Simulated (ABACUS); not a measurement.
# TaRu (Pm-3m) in ABACUS: equation of state

Aim: energy against volume of TaRu in PBE, for its equilibrium volume and stiffness.

Everything below comes from runs of ABACUS 3.10.1. Logs are shortened: lines on timing, memory, paths and dates and some standing lists are left out, and cuts for length are marked.

**1. Starting point**

It takes space group Pm-3m (No. 221, cubic). Conventional cell: a = 3.187 Å, b = 3.187 Å, c = 3.187 Å, α = 90.00°, β = 90.00°, γ = 90.00°. Ta (site symmetry m-3m) is surrounded by 8 Ru at 2.76 Å. Around Ru (site symmetry m-3m) lie 8 Ta at 2.76 Å.

**2. Equation of state, PBE, 15.21 Å³/atom (volume scaled by 0.94)**

Contents of INPUT:

```
INPUT_PARAMETERS
suffix              TaRu
calculation         scf
basis_type          pw
pseudo_dir          ./
symmetry            1
dft_functional      pbe
ecutwfc             84
pseudo_rcut         10
nspin               1
nbands              19
ks_solver           dav
smearing_method     fd
smearing_sigma      0.00367493
scf_thr             1e-08
scf_nmax            100
mixing_type         broyden
mixing_beta         0.7
cal_force           1
cal_stress          1
kpar                4
```

Contents of STRU:

```
ATOMIC_SPECIES
Ta 180.9479 Ta.upf
Ru 101.0700 Ru.upf

LATTICE_CONSTANT
1.8897261246

LATTICE_VECTORS
3.1219409285 0.0000000000 0.0000000000
0.0000000000 3.1219409285 0.0000000000
0.0000000000 0.0000000000 3.1219409285

ATOMIC_POSITIONS
Direct

Ta
0.0
1
0.5000000000 0.5000000000 0.5000000000 1 1 1

Ru
0.0
1
0.0000000000 0.0000000000 0.0000000000 1 1 1
```

Contents of KPT:

```
K_POINTS
0
Gamma
8 8 8 0 0 0
```

Potentials or basis: PseudoDojo NC SR 0.4.1 PBE standard, plane waves.

Launch:

```sh
$ OMP_NUM_THREADS=1 mpirun -np 4 abacus > log
```

running log:

```text
ABACUS v3.10.1

               Atomic-orbital Based Ab-initio Computation at UStc

 ------------------------------------------------------------------------------------

 READING GENERAL INFORMATION
                           global_out_dir = OUT.TaRu/
                           global_in_card = INPUT
                               pseudo_dir = ./
                              orbital_dir =
                                    DSIZE = 4
                                    GSIZE = 1

 READING UNITCELL INFORMATION
                                    ntype = 2
                  lattice constant (Bohr) = 1.88973
              lattice constant (Angstrom) = 1

 READING ATOM TYPE 1
                               atom label = Ta
                      L=0, number of zeta = 1
                      L=1, number of zeta = 1
                      L=2, number of zeta = 1
             number of atom for this type = 1

 READING ATOM TYPE 2
                               atom label = Ru
                      L=0, number of zeta = 1
                      L=1, number of zeta = 1
                      L=2, number of zeta = 1
             number of atom for this type = 1

                        TOTAL ATOM NUMBER = 2
DIRECT COORDINATES
    atom                   x                   y                   z     mag                  vx                  vy                  vz
taud_Ta1            0.5000000000        0.5000000000        0.5000000000  0.0000        0.0000000000        0.0000000000        0.0000000000
taud_Ru1            0.0000000000        0.0000000000        0.0000000000  0.0000        0.0000000000        0.0000000000        0.0000000000

                          Volume (Bohr^3) = 205.339
                             Volume (A^3) = 30.428

 Lattice vectors: (Cartesian coordinate: in unit of a_0)
             +3.12194                  +0                  +0
                   +0            +3.12194                  +0
                   +0                  +0            +3.12194
 Reciprocal vectors: (Cartesian coordinate: in unit of 2 pi/a_0)
            +0.320314                  -0                  +0
                   -0           +0.320314                  -0
                   +0                  -0           +0.320314
 The esolver type has been set to : ksdft_pw

                PAO radial cut off (Bohr) = 10

 Read in pseudopotential file is Ta.upf
                     pseudopotential type = NC
          exchange-correlation functional = PBE
                 nonlocal core correction = 1
                        valence electrons = 13
                                     lmax = 3
                           number of zeta = 4
                     number of projectors = 8
                           L of projector = 0
                           L of projector = 0
                           L of projector = 1
                           L of projector = 1
                           L of projector = 2
                           L of projector = 2
                           L of projector = 3
                           L of projector = 3
                PAO radial cut off (Bohr) = 10

 Read in pseudopotential file is Ru.upf
                     pseudopotential type = NC
          exchange-correlation functional = PBE
                 nonlocal core correction = 1
                        valence electrons = 16
                                     lmax = 2
                           number of zeta = 4
                     number of projectors = 6
                           L of projector = 0
                           L of projector = 0
                           L of projector = 1
                           L of projector = 1
                           L of projector = 2
                           L of projector = 2
     initial pseudo atomic orbital number = 20

 SETUP THE ELECTRONS NUMBER
            electron number of element Ta = 13
      total electron number of element Ta = 13
            electron number of element Ru = 16
      total electron number of element Ru = 16
            AUTOSET number of electrons:  = 29
                           occupied bands = 15
                                   NBANDS = 19
                                   NLOCAL = 18

%%%%%%%%%%%%%%%%%%%%%%%%%%%%%%%%%%%%%%%%%%%%%%%%%%%%%%%%%%%%%%%%%%%%%%%%%%%%%%%%%%%%%%%%%%%%%%%%%%%%%%%%%%
 Warning: the number of valence electrons in pseudopotential > 5 for Ta: [Xe] 4f14 5d3 6s2
 Warning: the number of valence electrons in pseudopotential > 8 for Ru: [Kr] 4d7 5s1
 Pseudopotentials with additional electrons can yield (more) accurate outcomes, but may be less efficient.
 If you're confident that your chosen pseudopotential is appropriate, you can safely ignore this warning.
%%%%%%%%%%%%%%%%%%%%%%%%%%%%%%%%%%%%%%%%%%%%%%%%%%%%%%%%%%%%%%%%%%%%%%%%%%%%%%%%%%%%%%%%%%%%%%%%%%%%%%%%%%

 SETUP THE PLANE WAVE BASIS
 energy cutoff for charge/potential (unit:Ry) = 336
            fft grid for charge/potential = [ 36, 36, 36 ]
                        fft grid division = [ 1, 1, 1 ]
        big fft grid for charge/potential = [ 36, 36, 36 ]
                                     nbxx = 46656
                                     nrxx = 46656
[... 53 lines left out ...]
                                   nkstot = 512
                       right hand lattice = 1
(for reciprocal lattice: )
                             BRAVAIS TYPE = 1
                     BRAVAIS LATTICE NAME = 01. Cubic P (simple)
                                    ibrav = 1
                       right hand lattice = 1
(for k-lattice: )
                             BRAVAIS TYPE = 1
                     BRAVAIS LATTICE NAME = 01. Cubic P (simple)
                                    ibrav = 1
                       right hand lattice = 1
                        ROTATION MATRICES = 48
                               nkstot_ibz = 35
K-POINTS REDUCTION ACCORDING TO SYMMETRY
     IBZ    DIRECT_X    DIRECT_Y    DIRECT_Z  WEIGHT  ibz2bz
       1  0.00000000  0.00000000  0.00000000  0.0020       0
       2  0.12500000  0.00000000  0.00000000  0.0117       1
       3  0.25000000  0.00000000  0.00000000  0.0117       2
       4  0.37500000  0.00000000  0.00000000  0.0117       3
       5  0.50000000  0.00000000  0.00000000  0.0059       4
       6  0.12500000  0.12500000  0.00000000  0.0234       9
[... 22 lines left out ...]
      29  0.37500000  0.37500000  0.25000000  0.0469     155
      30  0.50000000  0.37500000  0.25000000  0.0469     156
[... 5 further k points ...]

                               nkstot now = 35
[... K-POINTS DIRECT COORDINATES: 35 rows ...]

           k-point number in this process = 9
       minimum distributed K point number = 8
[... stars of the k points ...]

[... K-POINTS CARTESIAN COORDINATES: 9 rows ...]

[... K-POINTS DIRECT COORDINATES: 9 rows ...]

 SETUP PLANE WAVES FOR WAVE FUNCTIONS
     energy cutoff for wavefunc (unit:Ry) = 84
              fft grid for wave functions = [ 36, 36, 36 ]
                    number of plane waves = 3191
                         number of sticks = 261

 PARALLEL PW FOR WAVE FUNCTIONS
     PROC   COLUMNS(POT)             PW
        1            261           3191
 --------------- sum -------------------
        1            261           3191

 SETUP NONLOCAL PSEUDOPOTENTIALS IN PLANE WAVE BASIS
 Ta non-local projectors:
 projector 1 L=0
 projector 2 L=0
 projector 3 L=1
 projector 4 L=1
 projector 5 L=2
 projector 6 L=2
 projector 7 L=3
 projector 8 L=3
 Ru non-local projectors:
 projector 1 L=0
 projector 2 L=0
 projector 3 L=1
 projector 4 L=1
 projector 5 L=2
 projector 6 L=2
      TOTAL NUMBER OF NONLOCAL PROJECTORS = 50

 Init Non-Local PseudoPotential table :
 Init Non-Local-Pseudopotential done.

                                     npwx = 2721

 Make real space PAO into reciprocal space.
       max mesh points in Pseudopotential = 1001
     dq(describe PAO in reciprocal space) = 0.01
                                    max q = 1104

 number of pseudo atomic orbitals for Ta is 4
WARNING: norm of atomic wavefunction # 3 of atomic type Ta is 0.999937, renormalized
WARNING: norm of atomic wavefunction # 4 of atomic type Ta is 0.999865, renormalized

 number of pseudo atomic orbitals for Ru is 4
WARNING: norm of atomic wavefunction # 3 of atomic type Ru is 0.999995, renormalized
WARNING: norm of atomic wavefunction # 4 of atomic type Ru is 0.999648, renormalized

 -------------------------------------------
 SELF-CONSISTENT
 -------------------------------------------
                                 init_chg = atomic

 PW ALGORITHM --------------- ION=   1  ELEC=   1--------------------------------

 Density error is 0.408686580744
                          Error Threshold = 0.01
----------------------------------------------------------
     Energy           Rydberg                 eV
----------------------------------------------------------
 E_KohnSham     -332.1920806327      -4519.7051270798
 E_Harris       -338.4025368486      -4604.2027187965
 E_Fermi        1.7249708330         23.4694322123
----------------------------------------------------------
[... 75 lines left out ...]
 Density error is 4.76697153938e-09
                          Error Threshold = 2.11624053621e-09
----------------------------------------------------------
     Energy           Rydberg                 eV
----------------------------------------------------------
 E_KohnSham     -332.4064625478      -4522.6219426740
 E_KS(sigma->0) -332.4055458509      -4522.6094703729
 E_Harris       -332.4062331088      -4522.6188209960
 E_band         -10.7762899251       -146.6189462813
 E_one_elec     -53.0035983778       -721.1509524412
 E_Hartree      45.4082212703        617.8105453215
 E_xc           -63.8672706545       -868.9587966093
 E_Ewald        -260.9419813921      -3550.2977943428
 E_entropy(-TS) -0.0018333938        -0.0249446022
 E_descf        0.0000000000         0.0000000000
 E_exx          0.0000000000         0.0000000000
 E_Fermi        1.6644327167         22.6457688842
----------------------------------------------------------

 charge density convergence is achieved
 final etot is -4522.6219427 eV
 EFERMI = 22.645768884 eV

 STATE ENERGY(eV) AND OCCUPATIONS    NSPIN == 1
 1/9 kpoint (Cartesian) = 0.0000 0.0000 0.0000 (2721 pws)
       1       -50.6606     0.00390625
       2       -45.9691     0.00390625
       3       -20.6499     0.00390625
       4       -20.6499     0.00390625
       5       -20.6499     0.00390625
       6       -12.2991     0.00390625
[... 104 lines left out ...]
       6       -12.3712      0.0468750
[... 11 lines left out ...]
      18        24.9435    5.16784e-22
      19        26.9550    1.74267e-39

[... levels at 3 further k points ...]

------------------------------------------------------------------------------------------
 TOTAL-FORCE (eV/Angstrom)
------------------------------------------------------------------------------------------
                       Ta1         0.0000000000         0.0000000000         0.0000000000
                       Ru1         0.0000000000         0.0000000000         0.0000000000
------------------------------------------------------------------------------------------

----------------------------------------------------------------
 TOTAL-STRESS (KBAR)
----------------------------------------------------------------
       143.9941423932         0.0000000000        -0.0000000000
         0.0000000000       143.9941423932        -0.0000000000
        -0.0000000000        -0.0000000000       143.9941423932
----------------------------------------------------------------
 TOTAL-PRESSURE: 143.994142 KBAR

 --------------------------------------------
 !FINAL_ETOT_IS -4522.6219426739971823 eV
 --------------------------------------------
```

Wall time 10 s (4 MPI ranks of Intel Xeon Platinum 8259CL at 2.50GHz (Skylake/Cascade Lake), shared host); peak memory 0.36 GiB.

Results:

* Free energy: -4522.6219 eV
* Pressure: 14.4 GPa
* Band gap on the k mesh: none (metal or under the smearing width)

**3. Equation of state, PBE, 15.54 Å³/atom (volume scaled by 0.96)**

INPUT is that of step 2.

Edit STRU of step 2 so:

```diff
@@ -8,5 +8,5 @@
 LATTICE_VECTORS
-3.1219409285 0.0000000000 0.0000000000
-0.0000000000 3.1219409285 0.0000000000
-0.0000000000 0.0000000000 3.1219409285
+3.1439271524 0.0000000000 0.0000000000
+0.0000000000 3.1439271524 0.0000000000
+0.0000000000 0.0000000000 3.1439271524
```

KPT is that of step 2.

Potentials or basis: PseudoDojo NC SR 0.4.1 PBE standard, plane waves.

Launch:

```sh
$ OMP_NUM_THREADS=1 mpirun -np 4 abacus > log
```

Run time: 9.3 s. Hardware: 4 MPI ranks of Intel Xeon Platinum 8259CL at 2.50GHz (Skylake/Cascade Lake), shared host; peak memory 0.32 GiB.

It converged, with:

```yaml
Free_energy: -4522.6673 eV
Pressure: 8.1 GPa
Band_gap_on_the_k_mesh: none (metal or under the smearing width)
```

**4. Equation of state, PBE, 15.86 Å³/atom (volume scaled by 0.98)**

INPUT is that of step 3.

Edit STRU of step 3 so:

```diff
@@ -8,5 +8,5 @@
 LATTICE_VECTORS
-3.1439271524 0.0000000000 0.0000000000
-0.0000000000 3.1439271524 0.0000000000
-0.0000000000 0.0000000000 3.1439271524
+3.1656100938 0.0000000000 0.0000000000
+0.0000000000 3.1656100938 0.0000000000
+0.0000000000 0.0000000000 3.1656100938
```

KPT is that of step 3.

Launch:

```sh
$ OMP_NUM_THREADS=1 mpirun -np 4 abacus > log
```

Wall time 8.9 s (4 MPI ranks of Intel Xeon Platinum 8259CL at 2.50GHz (Skylake/Cascade Lake), shared host); peak memory 0.36 GiB.

Results (log left out):

| Quantity | Value |
| --- | --- |
| Free energy | -4522.6886 eV |
| Pressure | 2.5 GPa |
| Band gap on the k mesh | none (metal or under the smearing width) |

**5. Equation of state, PBE, 16.19 Å³/atom**

INPUT is that of step 4.

Edit STRU of step 4 so:

```diff
@@ -8,5 +8,5 @@
 LATTICE_VECTORS
-3.1656100938 0.0000000000 0.0000000000
-0.0000000000 3.1656100938 0.0000000000
-0.0000000000 0.0000000000 3.1656100938
+3.1870000000 0.0000000000 0.0000000000
+0.0000000000 3.1870000000 0.0000000000
+0.0000000000 0.0000000000 3.1870000000
```

KPT is that of step 4.

Launch:

```sh
$ OMP_NUM_THREADS=1 mpirun -np 4 abacus > log
```

Wall time 9.9 s (4 MPI ranks of Intel Xeon Platinum 8259CL at 2.50GHz (Skylake/Cascade Lake), shared host); peak memory 0.36 GiB.

Results (log left out):

```
Free energy            : -4522.6884 eV
Pressure               : -2.6 GPa
Band gap on the k mesh : none (metal or under the smearing width)
```

**6. Equation of state, PBE, 16.51 Å³/atom (volume scaled by 1.02)**

INPUT is that of step 5.

Edit STRU of step 5 so:

```diff
@@ -8,5 +8,5 @@
 LATTICE_VECTORS
-3.1870000000 0.0000000000 0.0000000000
-0.0000000000 3.1870000000 0.0000000000
-0.0000000000 0.0000000000 3.1870000000
+3.2081065754 0.0000000000 0.0000000000
+0.0000000000 3.2081065754 0.0000000000
+0.0000000000 0.0000000000 3.2081065754
```

KPT is that of step 5.

Potentials or basis: PseudoDojo NC SR 0.4.1 PBE standard, plane waves.

Launch:

```sh
$ OMP_NUM_THREADS=1 mpirun -np 4 abacus > log
```

It took 9.9 s on 4 MPI ranks of Intel Xeon Platinum 8259CL at 2.50GHz (Skylake/Cascade Lake), shared host; peak memory 0.36 GiB.

Results (log left out):

```
Free energy            : -4522.6687 eV
Pressure               : -7.1 GPa
Band gap on the k mesh : none (metal or under the smearing width)
```

**7. Equation of state, PBE, 16.83 Å³/atom (volume scaled by 1.04)**

INPUT is that of step 6.

Edit STRU of step 6 so:

```diff
@@ -8,5 +8,5 @@
 LATTICE_VECTORS
-3.2081065754 0.0000000000 0.0000000000
-0.0000000000 3.2081065754 0.0000000000
-0.0000000000 0.0000000000 3.2081065754
+3.2289390200 0.0000000000 0.0000000000
+0.0000000000 3.2289390200 0.0000000000
+0.0000000000 0.0000000000 3.2289390200
```

KPT is that of step 6.

Launch:

```sh
$ OMP_NUM_THREADS=1 mpirun -np 4 abacus > log
```

It took 8.7 s on 4 MPI ranks of Intel Xeon Platinum 8259CL at 2.50GHz (Skylake/Cascade Lake), shared host; peak memory 0.36 GiB.

Results (log left out):

```
Free energy            : -4522.6316 eV
Pressure               : -11.2 GPa
Band gap on the k mesh : none (metal or under the smearing width)
```

**8. Equation of state, PBE, 17.16 Å³/atom (volume scaled by 1.06)**

INPUT is that of step 7.

Edit STRU of step 7 so:

```diff
@@ -8,5 +8,5 @@
 LATTICE_VECTORS
-3.2289390200 0.0000000000 0.0000000000
-0.0000000000 3.2289390200 0.0000000000
-0.0000000000 0.0000000000 3.2289390200
+3.2495060651 0.0000000000 0.0000000000
+0.0000000000 3.2495060651 0.0000000000
+0.0000000000 0.0000000000 3.2495060651
```

KPT is that of step 7.

Launch:

```sh
$ OMP_NUM_THREADS=1 mpirun -np 4 abacus > log
```

Wall time 10 s (4 MPI ranks of Intel Xeon Platinum 8259CL at 2.50GHz (Skylake/Cascade Lake), shared host); peak memory 0.36 GiB.

The run converged. Its results:

| Property | Result |
| --- | --- |
| Free energy | -4522.5789 eV |
| Pressure | -14.9 GPa |
| Band gap on the k mesh | none (metal or under the smearing width) |

**9. Equation of state, PBE**

Potentials or basis: PseudoDojo NC SR 0.4.1 PBE standard, plane waves.

No new run: the results of the series are fitted here.

What came out:

| Property | Result |
| --- | --- |
| Equilibrium volume | 16.02 Å³/atom |
| Bulk modulus | 251 GPa |
| Pressure derivative of the bulk modulus | 4.4 |

Energy against volume, from the lowest point:
| volume (Å³/atom) | energy (meV/atom) |
| --- | --- |
| 15.214 | 33.35 |
| 15.538 | 10.66 |
| 15.861 | 0.00 |
| 16.185 | 0.14 |
| 16.509 | 9.98 |
| 16.833 | 28.52 |
| 17.156 | 54.87 |
